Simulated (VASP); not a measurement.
A run of VASP 6.6.1 is set up as follows.

Contents of INCAR:

```
ALGO     = Fast           # electronic algorithm
EDIFF    = 1E-7           # SCF threshold, eV
EDIFFG   = -0.005         # ionic threshold
ENCUT    = 600            # plane-wave cutoff, eV
IBRION   = 2              # ionic algorithm
ISIF     = 3              # what is computed and relaxed
ISMEAR   = -1             # smearing method
KPAR     = 2            
LASPH    = T              # aspherical terms in the spheres
LCHARG   = F              # write CHGCAR
LREAL    = F              # projectors in reciprocal space
LWAVE    = F              # write WAVECAR
NELM     = 100            # most SCF steps
NSW      = 60             # ionic steps
PREC     = Accurate       # precision mode
SIGMA    = 0.05           # smearing width, eV
```

Contents of KPOINTS:

```
k-points
0
Gamma
  8 8 4
```

POSCAR

```
CuO
1.0
    2.3418500000     -1.7113000000      0.0000000000
    2.3418500000      1.7113000000      0.0000000000
   -0.8500274268      0.0000000000      5.0578693947
Cu O
2 2
Direct
    0.5000000000      0.0000000000      0.5000000000
    0.0000000000      0.5000000000      0.0000000000
    0.4184000000      0.5816000000      0.7500000000
    0.5816000000      0.4184000000      0.2500000000
```

Potentials or basis: VASP PAW LDA potentials, release 64 (Cu, O).

Launch:

```sh
$ cat potpaw_LDA.64/Cu/POTCAR potpaw_LDA.64/O/POTCAR > POTCAR
$ mpirun -np 2 vasp_std > vasp.out
```

Predict the relaxed cell.

a = 2.854 Å, b = 2.854 Å, c = 5.060 Å, α = 90.13°, β = 90.13°, γ = 88.24°.

What does it give for the band gap on the k mesh?

None (metal or under the smearing width).

What does it give for the relaxed volume?

10.30 Å³/atom.

Step by step:
| step | energy change (eV) | largest force (eV/Å) | pressure (GPa) | volume (Å³) |
| --- | --- | --- | --- | --- |
| 1 | 0.0000 | 0.4420 | -8.94 | 40.54 |
| 3 | -0.0653 | 0.2301 | 0.62 | 38.67 |
| 5 | -0.0723 | 0.1587 | 0.79 | 38.74 |
| 7 | -0.0870 | 0.0116 | 0.23 | 39.21 |
| 9 | -0.1126 | 0.1583 | -5.05 | 41.20 |
| 11 | -0.1203 | 0.1585 | -4.84 | 41.33 |
| 13 | -0.1474 | 0.1391 | -4.30 | 41.83 |
| 15 | -0.1570 | 0.1037 | -4.03 | 42.09 |
| 17 | -0.1691 | 0.0678 | -0.06 | 41.12 |
| 19 | -0.1701 | 0.0649 | 0.07 | 41.09 |
| 21 | -0.1729 | 0.0456 | -0.22 | 40.98 |
| 23 | -0.1737 | 0.0518 | 0.21 | 40.94 |
| 25 | -0.1748 | 0.0579 | 0.93 | 40.80 |
| 27 | -0.1774 | 0.0703 | 0.34 | 40.96 |
| 29 | -0.1777 | 0.0976 | -2.10 | 41.53 |
| 31 | -0.1805 | 0.0783 | -0.63 | 41.23 |
| 33 | -0.1824 | 0.0072 | 0.28 | 41.11 |
| 35 | -0.1828 | 0.0141 | 0.02 | 41.16 |
| 37 | -0.1828 | 0.0051 | -0.04 | 41.19 |
| 39 | -0.1829 | 0.0046 | 0.07 | 41.17 |
| 41 | -0.1829 | 0.0025 | 0.04 | 41.18 |
| 42 | -0.1829 | 0.0004 | 0.02 | 41.19 |

Caveat: the run has no spin polarisation; semilocal functionals often make such compounds metallic where correlation or magnetic order opens a gap, which also shifts bond lengths. With open d or f shells a metallic result of LDA can be an artefact of self-interaction; +U or a hybrid may open a gap.

The LDA cell relaxation behind this (4 atoms in its input) needed 20 min of wall time on 2 MPI ranks of Intel Xeon Platinum 8259CL (Skylake/Cascade Lake). The host was shared with other jobs, which can slow a run.
